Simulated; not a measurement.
# From band curvature to drive current

Plane-wave DFT, PBE, scalar-relativistic PAW potentials, cutoff 420 eV, no spin-orbit coupling; no spin polarisation. Relaxed crystals whose conduction band edge is a single valley at Γ; masses by central differences along the Cartesian axes of the standard setting.

| crystal | gap (eV) | gap kind | m_x | m_y | m_z (mₑ) |
| --- | --- | --- | --- | --- | --- |
| TiO₂ (P4_2/mnm) | 1.86 | direct | 1.16 | 1.16 | 0.577 |
| ZnS (F-43m) | 2.02 | direct | 0.168 | 0.168 | 0.168 |
| SrIn₂O₄ (Pnma) | 1.81 | indirect | 0.228 | 0.217 | 0.257 |
| InP (F-43m) | 0.44 | direct | 0.039 | 0.039 | 0.039 |

Task: Take a film 5 nm thick, normal along z, current along x, at 300 K. Work out the injection velocity, the density-of-states capacitance and the confinement shift.

Result: For a non-degenerate gas v_T = √(2k_BT/πm_x) = 5.38×10⁶ cm/s ÷ √(m_x/mₑ); one valley with both spins has C_Q = e²√(m_x m_y)/πħ² = 66.9 μF/cm² × √(m_x m_y)/mₑ; hard walls lift the first subband by ħ²π²/(2m_z t²) = 376 meV nm² ÷ (t² m_z/mₑ).
| crystal | v_T (10⁷ cm/s) | C_Q (μF/cm²) | shift (meV) |
| --- | --- | --- | --- |
| TiO₂ (P4_2/mnm) | 0.50 | 77.6 | 26 |
| ZnS (F-43m) | 1.31 | 11.2 | 90 |
| SrIn₂O₄ (Pnma) | 1.13 | 14.9 | 59 |
| InP (F-43m) | 2.72 | 2.6 | 386 |

Task: With a gate oxide of 1 nm equivalent thickness (3.45 μF/cm²), which gives the most current per gate overdrive in the ballistic limit?

Result: The gate capacitance is the series value C_G = 1/(1/C_ox + 1/C_Q), and the current goes as C_G v_T: InP (F-43m) 1.00, ZnS (F-43m) 0.86, SrIn₂O₄ (Pnma) 0.78, TiO₂ (P4_2/mnm) 0.41 (relative). For an isotropic mass C_G v_T peaks where C_Q = C_ox, at about 0.05 mₑ. The lightest mass wins here, since its C_Q of 2.6 μF/cm² costs less than its speed gains. C_Q is the degenerate value and v_T the non-degenerate one; at high drain bias only forward-going states fill, which halves C_Q, while degeneracy raises the velocity, so values within about 10 % of each other aren't ranked. Scattering and the charge centroid are left out, and so are side valleys, which confinement lifts less and can make the lowest. In oxides whose conduction band is of d states, electrons tend to self-trap as polarons, and the band mass says little. Where the shift is over a third of the gap (InP (F-43m)) the band isn't parabolic that far up, so the true shift is smaller and the mass larger. Semilocal functionals give gaps too small and so, as a rule, masses too light.

Cost: about 56 core-minutes for the runs cited, on Arm Neoverse V2, Arm Neoverse V1 (shared hosts).